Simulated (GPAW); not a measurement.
Wanted: an ASE script for a GPAW 26.7.0 run.

```
Task                : equation of state
Functional          : r4SCAN
Potentials or basis : GPAW PAW data sets (gpaw-data 1.2.1)
Cutoff              : 600 eV
Basis               : pw
k mesh              : 8 × 8 × 8
Occupations         : fermi-dirac, width 0.05 eV
Spin                : no spin polarisation
Maxiter             : 150
Eos scales          : [0.94, 0.96, 0.98, 1.0, 1.02, 1.04, 1.06]
```

The structure of Si lies in Si.cif:

```cif
data_Si
_cell_length_a 5.44370237
_cell_length_b 5.44370237
_cell_length_c 5.44370237
_cell_angle_alpha 90.00000000
_cell_angle_beta 90.00000000
_cell_angle_gamma 90.00000000
_space_group_name_H-M_alt 'Fd-3m'
_space_group_name_Hall 'F 4d 2 3 -1d'
_space_group_IT_number 227
loop_
_space_group_symop_operation_xyz
'x,y,z'
'-y+1/4,x+1/4,z+1/4'
'-x,-y+1/2,z+1/2'
'y+3/4,-x+1/4,z+3/4'
'x,-y,-z'
'-y+1/4,-x+3/4,-z+3/4'
'-x,y+1/2,-z+1/2'
'y+3/4,x+3/4,-z+1/4'
'z,x,y'
'z+1/4,-y+1/4,x+1/4'
'z+1/2,-x,-y+1/2'
'z+3/4,y+3/4,-x+1/4'
'-z,x,-y'
'-z+3/4,-y+1/4,-x+3/4'
'-z+1/2,-x,y+1/2'
'-z+1/4,y+3/4,x+3/4'
'y,z,x'
'x+1/4,z+1/4,-y+1/4'
'-y+1/2,z+1/2,-x'
'-x+1/4,z+3/4,y+3/4'
'-y,-z,x'
'-x+3/4,-z+3/4,-y+1/4'
'y+1/2,-z+1/2,-x'
'x+3/4,-z+1/4,y+3/4'
'-x+1/4,-y+1/4,-z+1/4'
'y,-x,-z'
'x+1/4,y+3/4,-z+3/4'
'-y+1/2,x,-z+1/2'
'-x+1/4,y+1/4,z+1/4'
'y,x+1/2,z+1/2'
'x+1/4,-y+3/4,z+3/4'
'-y+1/2,-x+1/2,z'
'-z+1/4,-x+1/4,-y+1/4'
'-z,y,-x'
'-z+3/4,x+1/4,y+3/4'
'-z+1/2,-y+1/2,x'
'z+1/4,-x+1/4,y+1/4'
'z+1/2,y,x+1/2'
'z+3/4,x+1/4,-y+3/4'
'z,-y+1/2,-x+1/2'
'-y+1/4,-z+1/4,-x+1/4'
'-x,-z,y'
'y+3/4,-z+3/4,x+1/4'
'x,-z+1/2,-y+1/2'
'y+1/4,z+1/4,-x+1/4'
'x+1/2,z+1/2,y'
'-y+3/4,z+3/4,x+1/4'
'-x+1/2,z,-y+1/2'
'x,y+1/2,z+1/2'
'-y+1/4,x+3/4,z+3/4'
'-x,-y,z'
'y+3/4,-x+3/4,z+1/4'
'x,-y+1/2,-z+1/2'
'-y+1/4,-x+1/4,-z+1/4'
'-x,y,-z'
'y+3/4,x+1/4,-z+3/4'
'z,x+1/2,y+1/2'
'z+1/4,-y+3/4,x+3/4'
'z+1/2,-x+1/2,-y'
'z+3/4,y+1/4,-x+3/4'
'-z,x+1/2,-y+1/2'
'-z+3/4,-y+3/4,-x+1/4'
'-z+1/2,-x+1/2,y'
'-z+1/4,y+1/4,x+1/4'
'y,z+1/2,x+1/2'
'x+1/4,z+3/4,-y+3/4'
'-y+1/2,z,-x+1/2'
'-x+1/4,z+1/4,y+1/4'
'-y,-z+1/2,x+1/2'
'-x+3/4,-z+1/4,-y+3/4'
'y+1/2,-z,-x+1/2'
'x+3/4,-z+3/4,y+1/4'
'-x+1/4,-y+3/4,-z+3/4'
'y,-x+1/2,-z+1/2'
'x+1/4,y+1/4,-z+1/4'
'-y+1/2,x+1/2,-z'
'-x+1/4,y+3/4,z+3/4'
'y,x,z'
'x+1/4,-y+1/4,z+1/4'
'-y+1/2,-x,z+1/2'
'-z+1/4,-x+3/4,-y+3/4'
'-z,y+1/2,-x+1/2'
'-z+3/4,x+3/4,y+1/4'
'-z+1/2,-y,x+1/2'
'z+1/4,-x+3/4,y+3/4'
'z+1/2,y+1/2,x'
'z+3/4,x+3/4,-y+1/4'
'z,-y,-x'
'-y+1/4,-z+3/4,-x+3/4'
'-x,-z+1/2,y+1/2'
'y+3/4,-z+1/4,x+3/4'
'x,-z,-y'
'y+1/4,z+3/4,-x+3/4'
'x+1/2,z,y+1/2'
'-y+3/4,z+1/4,x+3/4'
'-x+1/2,z+1/2,-y'
'x+1/2,y,z+1/2'
'-y+3/4,x+1/4,z+3/4'
'-x+1/2,-y+1/2,z'
'y+1/4,-x+1/4,z+1/4'
'x+1/2,-y,-z+1/2'
'-y+3/4,-x+3/4,-z+1/4'
'-x+1/2,y+1/2,-z'
'y+1/4,x+3/4,-z+3/4'
'z+1/2,x,y+1/2'
'z+3/4,-y+1/4,x+3/4'
'z,-x,-y'
'z+1/4,y+3/4,-x+3/4'
'-z+1/2,x,-y+1/2'
'-z+1/4,-y+1/4,-x+1/4'
'-z,-x,y'
'-z+3/4,y+3/4,x+1/4'
'y+1/2,z,x+1/2'
'x+3/4,z+1/4,-y+3/4'
'-y,z+1/2,-x+1/2'
'-x+3/4,z+3/4,y+1/4'
'-y+1/2,-z,x+1/2'
'-x+1/4,-z+3/4,-y+3/4'
'y,-z+1/2,-x+1/2'
'x+1/4,-z+1/4,y+1/4'
'-x+3/4,-y+1/4,-z+3/4'
'y+1/2,-x,-z+1/2'
'x+3/4,y+3/4,-z+1/4'
'-y,x,-z'
'-x+3/4,y+1/4,z+3/4'
'y+1/2,x+1/2,z'
'x+3/4,-y+3/4,z+1/4'
'-y,-x+1/2,z+1/2'
'-z+3/4,-x+1/4,-y+3/4'
'-z+1/2,y,-x+1/2'
'-z+1/4,x+1/4,y+1/4'
'-z,-y+1/2,x+1/2'
'z+3/4,-x+1/4,y+3/4'
'z,y,x'
'z+1/4,x+1/4,-y+1/4'
'z+1/2,-y+1/2,-x'
'-y+3/4,-z+1/4,-x+3/4'
'-x+1/2,-z,y+1/2'
'y+1/4,-z+3/4,x+3/4'
'x+1/2,-z+1/2,-y'
'y+3/4,z+1/4,-x+3/4'
'x,z+1/2,y+1/2'
'-y+1/4,z+3/4,x+3/4'
'-x,z,-y'
'x+1/2,y+1/2,z'
'-y+3/4,x+3/4,z+1/4'
'-x+1/2,-y,z+1/2'
'y+1/4,-x+3/4,z+3/4'
'x+1/2,-y+1/2,-z'
'-y+3/4,-x+1/4,-z+3/4'
'-x+1/2,y,-z+1/2'
'y+1/4,x+1/4,-z+1/4'
'z+1/2,x+1/2,y'
'z+3/4,-y+3/4,x+1/4'
'z,-x+1/2,-y+1/2'
'z+1/4,y+1/4,-x+1/4'
'-z+1/2,x+1/2,-y'
'-z+1/4,-y+3/4,-x+3/4'
'-z,-x+1/2,y+1/2'
'-z+3/4,y+1/4,x+3/4'
'y+1/2,z+1/2,x'
'x+3/4,z+3/4,-y+1/4'
'-y,z,-x'
'-x+3/4,z+1/4,y+3/4'
'-y+1/2,-z+1/2,x'
'-x+1/4,-z+1/4,-y+1/4'
'y,-z,-x'
'x+1/4,-z+3/4,y+3/4'
'-x+3/4,-y+3/4,-z+1/4'
'y+1/2,-x+1/2,-z'
'x+3/4,y+1/4,-z+3/4'
'-y,x+1/2,-z+1/2'
'-x+3/4,y+3/4,z+1/4'
'y+1/2,x,z+1/2'
'x+3/4,-y+1/4,z+3/4'
'-y,-x,z'
'-z+3/4,-x+3/4,-y+1/4'
'-z+1/2,y+1/2,-x'
'-z+1/4,x+3/4,y+3/4'
'-z,-y,x'
'z+3/4,-x+3/4,y+1/4'
'z,y+1/2,x+1/2'
'z+1/4,x+3/4,-y+3/4'
'z+1/2,-y,-x+1/2'
'-y+3/4,-z+3/4,-x+1/4'
'-x+1/2,-z+1/2,y'
'y+1/4,-z+1/4,x+1/4'
'x+1/2,-z,-y+1/2'
'y+3/4,z+3/4,-x+1/4'
'x,z,y'
'-y+1/4,z+1/4,x+1/4'
'-x,z+1/2,-y+1/2'
loop_
_atom_site_label
_atom_site_type_symbol
_atom_site_symmetry_multiplicity
_atom_site_Wyckoff_symbol
_atom_site_fract_x
_atom_site_fract_y
_atom_site_fract_z
_atom_site_occupancy
Si1 Si 8 a 0.5000000000 0.0000000000 0.5000000000 1
```

One way to write it, as run:

run.py

```python
import spglib
from ase import Atoms
from ase.eos import EquationOfState
from ase.io import Trajectory, read
from ase.units import GPa
from gpaw import GPAW, PW

atoms = read('Si.cif')
cell, positions, numbers = spglib.find_primitive(
    (atoms.cell[:], atoms.get_scaled_positions(), atoms.numbers), symprec=1e-4)
atoms = Atoms(numbers, cell=cell, scaled_positions=positions, pbc=True)

traj = Trajectory('eos.traj', 'w')
volumes, energies = [], []
for x in [0.94, 0.96, 0.98, 1.0, 1.02, 1.04, 1.06]:
    a = atoms.copy()
    a.set_cell(atoms.cell * x**(1 / 3), scale_atoms=True)
    calc = GPAW(mode=PW(600),
                xc='MGGA_X_R4SCAN+MGGA_C_R2SCAN',
                kpts={'size': (8, 8, 8), 'gamma': True},
                occupations={'name': 'fermi-dirac', 'width': 0.05},
                nbands=11,
                convergence={'density': 1e-05, 'energy': 1e-05},
                maxiter=150,
                txt=f'eos-{x:.2f}.txt')
    a.calc = calc
    energies.append(a.get_potential_energy(force_consistent=True))
    volumes.append(a.get_volume())
    p = -a.get_stress()[:3].mean() / GPa
    calc.write(f'eos-{x:.2f}.gpw')
    traj.write(a)
    print(f'{x:.2f} {volumes[-1]:10.4f} A^3 {energies[-1]:14.6f} eV {p:9.3f} GPa', flush=True)

v0, e0, B = EquationOfState(volumes, energies, eos='birchmurnaghan').fit()
print(f'V0 = {v0:.4f} A^3, E0 = {e0:.6f} eV, B0 = {B / GPa:.2f} GPa')
```

Potentials or basis: GPAW PAW data sets (gpaw-data 1.2.1), pw.

The run is started by

```bash
$ OMP_NUM_THREADS=1 python run.py
```

It gave:

```json
{
  "Equilibrium volume": "20.21 Å³/atom (rough: see the caveat)",
  "Bulk modulus": "97 GPa (rough)"
}
```

Caveat: the PAW data sets were made with another functional, which shifts forces and pressure a little.

It took 3.5 min on 1 thread of Intel(R) Xeon(R) Platinum 8375C CPU @ 2.90GHz (Ice Lake) (shared host), peak memory 0.38 GiB.
